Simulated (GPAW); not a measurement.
Input of a GPAW 26.7.0 run:

The input run.py:

```python
from ase import Atoms
from ase.filters import FrechetCellFilter
from ase.io import write
from ase.optimize import BFGS
from gpaw import GPAW, PW, setup_paths

setup_paths.insert(0, '.')

atoms = Atoms(['Pt', 'Al', 'Al'],
              cell=[[0.0, 2.955, 2.955],
                    [2.955, 0.0, 2.955],
                    [2.955, 2.955, 0.0]],
              scaled_positions=[[0.0, 0.0, 0.0],
                                [0.75, 0.75, 0.75],
                                [0.25, 0.25, 0.25]],
              pbc=True)

calc = GPAW(mode=PW(600),
            xc='PBEsol',
            kpts={'size': (8, 8, 8), 'gamma': True},
            occupations={'name': 'fermi-dirac', 'width': 0.05},
            nbands=23,
            convergence={'density': 1e-05, 'forces': 0.0001},
            maxiter=150,
            txt='gpaw.txt')
atoms.calc = calc
opt = BFGS(FrechetCellFilter(atoms), trajectory='relax.traj', logfile='-')
done = opt.run(fmax=0.02, steps=60)
calc.write('gs.gpw')
write('result.traj', atoms)
print('Converged:', done)
print('Cell:', atoms.cell.cellpar().round(4))
print('Volume:', round(atoms.get_volume(), 4))
print(atoms.get_scaled_positions().round(5))
```

Potentials or basis: PAW data sets generated in the run's folder for this functional, pw.

Launch:

```console
$ gpaw-setup -f PBEsol Al Pt
$ OMP_NUM_THREADS=1 python run.py
```

Question: Predict the relaxed cell.

Answer: a = 4.174 Å, b = 4.174 Å, c = 4.174 Å, α = 60.00°, β = 60.00°, γ = 60.00°.

Question: What does it give for the band gap on the k mesh?

Answer: None (metal or under the smearing width).

Final structure:
```yaml
crystal:
  lattice:
    - [0.00000, 2.95153, 2.95153]
    - [2.95153, 0.00000, 2.95153]
    - [2.95153, 2.95153, 0.00000]
  atoms:
    - { symbol: Pt, position: [0.00000, 0.00000, 0.00000] }
    - { symbol: Al, position: [0.75000, 0.75000, 0.75000] }
    - { symbol: Al, position: [0.25000, 0.25000, 0.25000] }
```

Caveat: the real-space grid changes only in steps as the cell moves. The run has no spin-orbit coupling, so splittings on Pt are missing.

Timing: the PBEsol cell relaxation behind this (3 atoms in its input) took 46 s of wall time on one thread of Intel Xeon Platinum 8488C (Sapphire Rapids). The host was shared, so the time is rough.
